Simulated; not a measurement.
# CuO (Cc): single point with PBE

Aim: the single point of CuO with PBE.

All numbers are computed with an electronic-structure code; they aren't measurements. Logs are shortened: lines on timing, memory, paths and dates and some standing lists are left out, and cuts for length are marked.

## Step 1: The structure

It takes space group Cc (No. 9, monoclinic). The conventional cell has a = 4.689 Å, b = 3.427 Å, c = 5.132 Å, α = 90.00°, β = 99.65°, γ = 90.00°. Cu (site symmetry 1) has 4 O at 1.91 to 2.02 Å as nearest neighbours. O (site symmetry 1) has 4 Cu at 1.91 to 2.02 Å as nearest neighbours.

## Step 2: Single point, PBE

input.yaml

```yaml
crystal:
  lattice:
    - [2.34464976, -1.71339982, 0.0]
    - [2.34464976, 1.71339982, 0.0]
    - [-0.86054991, 0.0, 5.05943948]
  atoms:
    - { symbol: Cu, position: [0.0032, 0.4968, 0.0] }
    - { symbol: Cu, position: [0.4968, 0.0032, 0.5] }
    - { symbol: O, position: [0.5714, 0.4056, 0.2537] }
    - { symbol: O, position: [0.4056, 0.5714, 0.7537] }
kpoints:
  mp_grid: { grid: [6, 6, 3] }
scf:
  occupations: { method: fermi_dirac, width: 0.03 }
hamiltonian:
  xc: pbe
  pseudopotentials: { kind: all_electron, lapw: { basis_error: 0.002 } }
output:
  forces: true
  stress: true
  eigenvalues: true
```

Potentials or basis: all-electron LAPW, scalar-relativistic.

On the command line:

```bash
$ dft run input.yaml --threads 2 --pin off --max-ram 6144MiB --backend cpu --events-out ev --progress --plain --runs-dir out
```

What it wrote:

```text
Warning: RAYON_NUM_THREADS=2 ignored (pool sized by the plan → 2); use --threads N
LAPW: plane waves up to 10.580 Å⁻¹, error target 2.0e-3 eV per atom; small_component_spin mean_spin; O in spheres of 0.853 Å, 8 of its electrons in bands, Dirac shells []; Cu in spheres of 1.055 Å, 19 of its electrons in bands, Dirac shells [] (how accurate: hamiltonian.pseudopotentials.lapw.basis_error, Limitations)
Engine: dft, aarch64-unknown-linux-gnu
Pseudopotentials: kind: all_electron
Pseudopotential: Cu, LAPW, valence charge 19, lapw/all_electron/scalar/gaussian/Cu, Koelling and Harmon's equation, gaussian nucleus
Pseudopotential: O, LAPW, valence charge 8, lapw/all_electron/scalar/gaussian/O, Koelling and Harmon's equation, gaussian nucleus
Functional definition: PBE
  parameter kappa = 0.804
  parameter beta = 0.06672455060314922
  exchange = pbe_x(kappa = kappa, mu = beta*pi^2/3)
  correlation = pbe_c(beta = beta)
Crystal: 4 atoms, lattice volume = 40.651 Å³
Basis set: ecut = 426.47992310071965 eV, 809 PW (Γ), exchange–correlation at level 2
Bands: 33, of which v1, the nominal top of the filled ones, is band 27 counted from 1 (26 counted from 0)
Symmetry: 2 space group operations
Space group: Cc (ITA 9), of the structure as read, at distance tolerance 3.4e-5 Å
k-points: 34 of 108 (time reversal used)
Non-local potential: Cu, projectors of the file, none
Non-local potential: O, projectors of the file, none
Initial density: superposition of atomic densities (chi_scale 0.1, normalization cell, long waves kept (reshape's long-wave potential 0.00 eV rms))
Initial wavefunctions: plane waves of lowest kinetic energy (no species holds an atomic orbital)
Functional: x = pbe(κ = 0.804, μ = 0.2195149727645171), c = pbe(β = 0.06672455060314922)
iter 1 solved again at ethr=2.32e-2 eV; its pass at ethr=1.00e-1 eV (dr2=1.25e1 eV) is discarded
SCF iter   1: F=—  HF=-94168.546890 eV  |F-HF|=—  |Δ(HF+E_count)|=         —  Δρ=1.66e-1  dr2=1.25e1  ethr=2.32e-2  ⟨swp⟩=2.0  Hψ=7231  notcnv=0
preconditioner: auto → Kerker (q_TF=auto, 2.861 Å⁻¹)  [metal: Δε(μ)=0.049 eV  Ē_g=11.933 eV  σ=0.030 eV  W_gap=0.39  n_scr=20 (ndim 8)  ℏωp=34.0 eV  f_vac=0.000  D(μ)=3.52/eV (n_scr^D=40)]
SCF iter   2: F=—  HF=-94168.622071 eV  |F-HF|=—  |Δ(HF+E_count)|=   7.52e-2  Δρ=8.75e-2  dr2=2.59e0  ethr=2.32e-2  ⟨swp⟩=2.8  Hψ=3430  notcnv=0
SCF iter   3: F=—  HF=-94162.593477 eV  |F-HF|=—  |Δ(HF+E_count)|=    6.03e0  Δρ=3.54e-2  dr2=6.71e-1  ethr=4.80e-3  ⟨swp⟩=3.0  Hψ=3650  notcnv=0
SCF iter   4: F=—  HF=-94162.445536 eV  |F-HF|=—  |Δ(HF+E_count)|=         —  Δρ=1.63e-2  dr2=1.48e-1  ethr=1.24e-3  ⟨swp⟩=2.0  Hψ=3429  notcnv=0
the basis was enlarged: its passes take 483.9 KiB over the memory plan, 2 of 2 planned eigensolver slots
iter 5 solved again at ethr=1.33e-5 eV; its pass at ethr=2.74e-4 eV (dr2=7.19e-3 eV) is discarded
SCF iter   5: F=—  HF=-94162.427762 eV  |F-HF|=—  |Δ(HF+E_count)|=   1.78e-2  Δρ=4.66e-3  dr2=7.18e-3  ethr=1.33e-5  ⟨swp⟩=2.0  Hψ=5726  notcnv=0
SCF iter   6: F=—  HF=-94162.427483 eV  |F-HF|=—  |Δ(HF+E_count)|=   2.79e-4  Δρ=1.61e-3  dr2=6.62e-4  ethr=1.33e-5  ⟨swp⟩=2.0  Hψ=3362  notcnv=0
SCF iter   7: F=—  HF=-94162.427573 eV  |F-HF|=—  |Δ(HF+E_count)|=   9.04e-5  Δρ=5.70e-4  dr2=1.74e-4  ethr=1.23e-6  ⟨swp⟩=2.0  Hψ=3244  notcnv=0
SCF iter   8: F=—  HF=-94162.427585 eV  |F-HF|=—  |Δ(HF+E_count)|=   1.23e-5  Δρ=1.81e-4  dr2=1.57e-5  ethr=3.22e-7  ⟨swp⟩=2.0  Hψ=3246  notcnv=0
SCF iter   9: F=—  HF=-94162.427590 eV  |F-HF|=—  |Δ(HF+E_count)|=   5.17e-6  Δρ=7.63e-5  dr2=2.82e-6  ethr=2.91e-8  ⟨swp⟩=3.0  Hψ=3391  notcnv=0
SCF iter  10: F=—  HF=-94162.427590 eV  |F-HF|=—  |Δ(HF+E_count)|=   4.60e-7  Δρ=1.66e-5  dr2=1.17e-7  ethr=5.23e-9  ⟨swp⟩=2.0  Hψ=3244  notcnv=0
SCF iter  11: F=—  HF=-94162.427590 eV  |F-HF|=—  |Δ(HF+E_count)|=   9.27e-8  Δρ=1.31e-5  dr2=7.04e-8  ethr=2.18e-10  ⟨swp⟩=3.0  Hψ=3341  notcnv=0
SCF iter  12: F=-94162.427590 eV  HF=-94162.427590 eV  |F-HF|=8.73e-11  |Δ(HF+E_count)|=   9.29e-8  Δρ=2.33e-6  dr2=2.12e-9  ethr=1.30e-10  ⟨swp⟩=2.0  Hψ=3244  notcnv=0
SCF 1 converged in 12 iterations: F = -94162.427590 eV  dr2 = 2.12e-9
SCF converged after 12 iterations
Free energy (F): -94162.427590 eV
Harris-Foulkes:  -94162.427590 eV  (|F-HF|=8.73e-11)
Internal energy: -94162.419466 eV  (E = F + TS)
E sigma→0 (E₀):  -94162.423528 eV
Entropy (-TS):   -0.008124 eV (-2.031 meV/atom)
Fermi energy:    12.173507 eV
--- Per-component energies (eV) ---
  E_band       = -2837.825152
  E_kinetic    = 95707.735318
  E_xc         = -4144.320417
  E_electrostatic = -185725.834367  (all electrons and nuclei)
  E_smearing   = -0.008124  (= −TS)
  E_closure    = 0.000000  (closes the sum)
  E_atoms      = -94142.871920  (free atoms, spherical and without spin; not in F)
  Σ components = -94162.427590   (vs F -94162.427590, Δ=0.00e0)
  Basis errors (estimates in eV, not in F): energy 8.9e-4 per atom: plane waves 8.0e-4 (4.7e-4 summed), levels above the bands 5.4e-177, relativity 3.0e-7, radial functions 8.3e-5, core shells 1.1e-8; eigenvalues (radial functions only) 1.2e-5; not estimated: angular momenta, meshes, grids; target (lapw.basis_error) 2.0e-3; muffin-tin radii O 0.853 Å, Cu 1.055 Å
--- Forces (eV/Å), atoms counted from 1 ---
  atom   1  Cu    -0.59488189     0.35634914     0.24097495
  atom   2  Cu    -0.59488189    -0.35634914     0.24097495
  atom   3  O      0.59488395     0.29691221    -0.24097443
  atom   4  O      0.59488395    -0.29691221    -0.24097443
  max |Σ_I F_I| component: 4.12e-6 eV/Å
--- Stress (GPa, compression-positive) ---
        5.403371       0.000000      -1.823079
        0.000000       6.598538       0.000000
       -1.823079       0.000000       5.178269
  P = ⅓ Tr σ = 5.7267 GPa (57.267 kbar)
--- Band table (eV; the first three rows and the last of 34) ---
  k-point 0: bands = ["-494.5363", "-494.5363", "-100.4521", "-100.4514", "-57.9747", "-57.9746", "-57.9490", "-57.9402", "-57.5630", "-57.5625", "-7.8089", "-6.4880", "3.9687", "6.5772", "6.9392", "8.7454", "8.8224", "8.8959", "9.0781", "9.3682", "9.4486", "9.6118", "9.8138", "9.9196", "10.0001", "10.4896", "12.3553", "13.0588", "13.8080", "18.1339", "20.2437", "25.4381", "27.7620"]
  k-point 1: bands = ["-494.5363", "-494.5363", "-100.4519", "-100.4516", "-57.9746", "-57.9746", "-57.9468", "-57.9424", "-57.5629", "-57.5627", "-7.5226", "-6.8698", "4.9573", "6.7987", "6.8905", "7.3801", "8.2002", "8.2420", "9.2697", "9.3943", "9.6974", "9.7061", "9.8385", "10.1059", "10.4301", "10.5737", "12.2837", "12.6858", "15.0615", "16.9245", "22.1759", "25.2237", "26.3266"]
  k-point 2: bands = ["-494.5363", "-494.5363", "-100.4519", "-100.4513", "-57.9779", "-57.9747", "-57.9483", "-57.9406", "-57.5652", "-57.5627", "-7.6298", "-6.4325", "4.2599", "6.5186", "6.8689", "7.2917", "8.4192", "8.7901", "9.1526", "9.4446", "9.6041", "9.8436", "9.9277", "10.1380", "10.1975", "10.4971", "12.1291", "12.8544", "14.7953", "19.2338", "19.6128", "23.5154", "26.5000"]
  k-point 33: bands = ["-494.5363", "-494.5363", "-100.4505", "-100.4504", "-57.9884", "-57.9865", "-57.9451", "-57.9423", "-57.5717", "-57.5703", "-6.4533", "-6.2782", "5.1194", "5.8869", "6.4584", "6.5808", "6.9401", "7.5211", "9.2076", "9.6766", "9.8741", "9.9073", "10.2594", "10.3268", "10.8145", "10.8497", "11.3879", "12.3700", "16.4189", "18.3075", "20.5356", "21.6172", "24.6465"]
```

Wall time 20 s (2 threads of Arm Neoverse V2, shared host); peak memory 0.37 GiB.

What came out:

* Free energy: -94162.4276 eV
* Pressure: 5.7 GPa
* Largest force: 0.734 eV/Å
* Band gap on the k mesh: none (metal or under the smearing width)

Forces on the atoms (eV/Å):
```
Cu  -0.595  0.356  0.241
Cu  -0.595 -0.356  0.241
O    0.595  0.297 -0.241
O    0.595 -0.297 -0.241
```

Caveat: the k mesh is coarse (spacing up to 0.41 Å⁻¹), so the values aren't converged; the k mesh is thin for a metal, which can move the energy by tens of meV per atom; the run has no spin polarisation; semilocal functionals often make such compounds metallic where correlation or magnetic order opens a gap, which also shifts bond lengths.
